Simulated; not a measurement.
# BP (zincblende type): a single-point run

Wanted: a converged single-point run for BP (zincblende type), and a check of what comes out. The structure is shown as the input types it.

Program: an electronic-structure code. Level of theory: DFT, r2SCAN, PAW with other files of the program's library (core large), scalar-relativistic. These are calculated values, not measurements.

**Experimental background.**

Cubic BP has the zinc-blende structure ($F\bar{4}3m$), in which each atom forms four short, strong and only weakly polar covalent bonds, making the crystal stiff and its thermal expansion small.

X-ray diffraction gives a lattice parameter of $4.534\ \text{Å}$ for crystals grown from boron dissolved in nickel [1], $4.5356 \pm 0.0009\ \text{Å}$ for powder made by magnesium reduction of $\mathrm{BPO_4}$ [1], and $4.535 \pm 0.001\ \text{Å}$ for a polycrystalline bulk sintered at high pressure and recovered [2]. A metal-flux-grown single crystal gives larger values, $4.5383 \pm 0.0008\ \text{Å}$ at $100\ \text{K}$ and $4.5399 \pm 0.0008\ \text{Å}$ at $300\ \text{K}$ [3]. The full spread, about $0.006\ \text{Å}$, exceeds the change between those two temperatures. Zero-point expansion, absent from a static calculation, is larger still, roughly $0.01\ \text{Å}$. The linear expansion coefficient at room temperature is $(3.2 \pm 0.2) \times 10^{-6}\ \text{K}^{-1}$, from a fit to combined single-crystal X-ray and powder neutron data [3].

The stiffness of the network was measured at $300\ \text{K}$ by compression in neon up to $55\ \text{GPa}$. A Vinet fit to single-crystal data gives $B_0 = 179 \pm 1\ \text{GPa}$ and $B_0' = 3.3 \pm 0.1$ [4]. A Murnaghan fit to two powders and one single crystal together, with the zero-pressure cell volume fixed at $93.45\ \text{Å}^3$, gives $174 \pm 2\ \text{GPa}$ and $3.2 \pm 0.2$ [1]. The form of equation is unlikely to explain the difference, since three forms gave nearly equal results for the single-crystal data [4]. Earlier elastic measurements, quoted in both papers, gave $173\ \text{GPa}$ [1, 4].

Nanoindentation of the sintered bulk yields an isotropic Young's modulus of $362 \pm 36\ \text{GPa}$ and a shear modulus of $157 \pm 16\ \text{GPa}$ [2]. Both rest on a Poisson's ratio of $0.15$, estimated from an earlier experimental bulk modulus of $174\ \text{GPa}$ [2].

The slight polarity of the bonds splits the zone-centre optical mode. In the ambient Raman spectrum the TO component is a very weak band at $794\ \text{cm}^{-1}$ [1]. Nonlinear fits to data taken in neon give zero-pressure slopes of $5.77$ (TO) and $5.38\ \text{cm}^{-1}\,\text{GPa}^{-1}$ (LO) [1]; an earlier LO value, measured in methanol-ethanol and quoted there, is $4.89\ \text{cm}^{-1}\,\text{GPa}^{-1}$ [1]. With $B_0 = 174\ \text{GPa}$, the mode Grüneisen parameters are $1.26$ (TO) and $1.13$ (LO) [1]. The abstract of the same paper prints $1.16$ and $1.04$ [1], but the fitted slopes reproduce the former pair.

Sources

[1] "Boron phosphide under pressure: in situ study by Raman scattering and X-ray diffraction" (2015, arXiv:1505.05714)
[2] "Mechanical properties of boron phosphides" (2019, arXiv:1901.06272)
[3] "Thermal expansion coefficients of high thermal conducting BAs and BP materials" (2019, arXiv:1906.04101)
[4] "Equation of state of single-crystal cubic boron phosphide" (2014, arXiv:1407.1677)

The runs below aren't set against these values.

## 1. The structure to begin with

It takes space group F-43m (No. 216, cubic). Conventional cell: a = 3.717 Å, b = 3.717 Å, c = 3.717 Å, α = 90.00°, β = 90.00°, γ = 90.00°. B (site symmetry -43m) has 4 P at 1.61 Å in its first shell of neighbours. Around P (site symmetry -43m) lie 4 B at 1.61 Å.

Structure file:

```cif
data_structure
_symmetry_space_group_name_H-M 'F-43m'
_symmetry_Int_Tables_number 216
_cell_length_a 3.7168
_cell_length_b 3.7168
_cell_length_c 3.7168
_cell_angle_alpha 90.000
_cell_angle_beta 90.000
_cell_angle_gamma 90.000
_cell_volume 51.34
loop_
_atom_site_label
_atom_site_type_symbol
_atom_site_symmetry_multiplicity
_atom_site_Wyckoff_symbol
_atom_site_fract_x
_atom_site_fract_y
_atom_site_fract_z
_atom_site_occupancy
B1 B 4 a 0.00000 0.00000 0.00000 1
P1 P 4 d 0.25000 0.25000 0.75000 1
```

## 2. Running it

input.yaml

```yaml
crystal:
  lattice:
    - [0.0, 1.8583756686, 1.8583756686]
    - [1.8583756686, 0.0, 1.8583756686]
    - [1.8583756686, 1.8583756686, 0.0]
  atoms:
    - { symbol: B, position: [0.0, 0.0, 0.0] }
    - { symbol: P, position: [0.25, 0.25, 0.25] }
kpoints:
  mp_grid: { grid: [16, 16, 16] }
scf:
  occupations: { method: fermi_dirac, width: 0.08 }
  max_iter: 75
hamiltonian:
  xc: r2scan
  pseudopotentials: { kind: paw, core: large }
output:
  forces: true
  stress: true
  eigenvalues: true
basis:
  ecutwfc: "40 Ry/bohr"
```

The run is started by

```sh
dft run input.yaml --threads 1 --pin off --max-ram 2048MiB --backend cpu --events-out ev --progress --plain --runs-dir out
```

What it wrote:

```text
Error: YAML parse error: error: line 22 column 12: unknown unit factor `Ry/bohr`
  --> <input>:22:12
   |
20 |   eigenvalues: true
21 | basis:
22 |   ecutwfc: "40 Ry/bohr"
   |            ^ unknown unit factor `Ry/bohr`
```

Run time: 0.04 s. Hardware: 1 thread of Intel Xeon at 2.50GHz (Skylake/Cascade Lake), shared host; peak memory 0.028 GiB.

## 3. What went wrong

The program refused the input before any cycle. The line that matters: «line 22 column 12: unknown unit factor `Ry/bohr`»

Look at the input: basis.ecutwfc is 40 Ry/bohr. A slip in the unit of the value.

Remedy: delete basis.ecutwfc (the default then holds).

## 4. Second try

Other changes include scf.max_iter.

Edit input.yaml of step 2 so:

```diff
@@ -12,3 +12,2 @@
   occupations: { method: fermi_dirac, width: 0.08 }
-  max_iter: 75
 hamiltonian:
@@ -20,3 +19 @@
   eigenvalues: true
-basis:
-  ecutwfc: "40 Ry/bohr"
```

The run is started by

```sh
dft run input.yaml --threads 1 --pin off --max-ram 2048MiB --backend cpu --events-out ev --progress --plain --runs-dir out
```

From the output:

```text
[...]
Basis set: ecut = 500 eV, 331 PW (Γ), exchange–correlation on 80×80×80 points (64 copies of the dense FFT grid, shifted against one another)
[...]
k-points: 145 of 4096 (time reversal used)
[...]
SCF iter   1: F=—  HF=-910.471552 eV  |F-HF|=—  |Δ(HF+E_count)|=         —  Δρ=2.02e-2  dr2=3.57e-2  dr2_τ=6.90e-1  ethr=1.77e-3  ⟨swp⟩=6.1  Hψ=11122  notcnv=0
preconditioner: auto → none  [insulator: Δε(μ)=0.209 eV  Ē_g=18.840 eV  σ=0.080 eV  W_gap=0.51  n_scr=0 (ndim 8)  ℏωp=29.3 eV  f_vac=0.000  D(μ)=0.02/eV (n_scr^D=0)  ε∞_Penn≈3.4]
SCF iter   2: F=—  HF=-910.559786 eV  |F-HF|=—  |Δ(HF+E_count)|=   8.82e-2  Δρ=1.00e-2  dr2=6.60e-3  dr2_τ=2.58e-4  ethr=4.46e-4  ⟨swp⟩=2.0  Hψ=3486  notcnv=0
[...]
SCF iter   5: F=-910.561118 eV  HF=-910.561118 eV  |F-HF|=1.25e-7  |Δ(HF+E_count)|=   1.43e-6  Δρ=3.89e-5  dr2=5.01e-8  dr2_τ=6.66e-9  ethr=1.21e-8  ⟨swp⟩=2.0  Hψ=1741  notcnv=0
SCF iter   6: F=-910.561118 eV  HF=-910.561118 eV  |F-HF|=3.69e-10  |Δ(HF+E_count)|=   1.41e-7  Δρ=3.76e-6  dr2=6.85e-10  dr2_τ=6.48e-11  ethr=6.26e-10  ⟨swp⟩=3.3  Hψ=6001  notcnv=0
[...]
SCF converged after 6 iterations
Free energy (F): -910.561118 eV
[...]
E sigma→0 (E₀):  -910.560883 eV
[...]
Fermi energy:    19.380343 eV
[...]
  P = ⅓ Tr σ = 295.4984 GPa (2954.984 kbar)
[...]
```

Run time: 6.7 s. Hardware: 1 thread of Intel Xeon at 2.50GHz (Skylake/Cascade Lake), shared host; peak memory 0.35 GiB.

## 5. Summary of results

| quantity | value |
| --- | --- |
| first try | refused |
| cause | wrong unit |
| second try | converged, 6 SCF cycles |
| energy (zero set by the potentials) | -910.5611 eV |
| pressure | 295.50 GPa |
| gap on the mesh | 0.24 eV |
| largest force | 0.000 eV/Å |

**Reading.** With the input mended the run converges in 6 SCF cycles. The structure is not at rest: the sound run finds 295 GPa, so these are no properties of the relaxed crystal. 
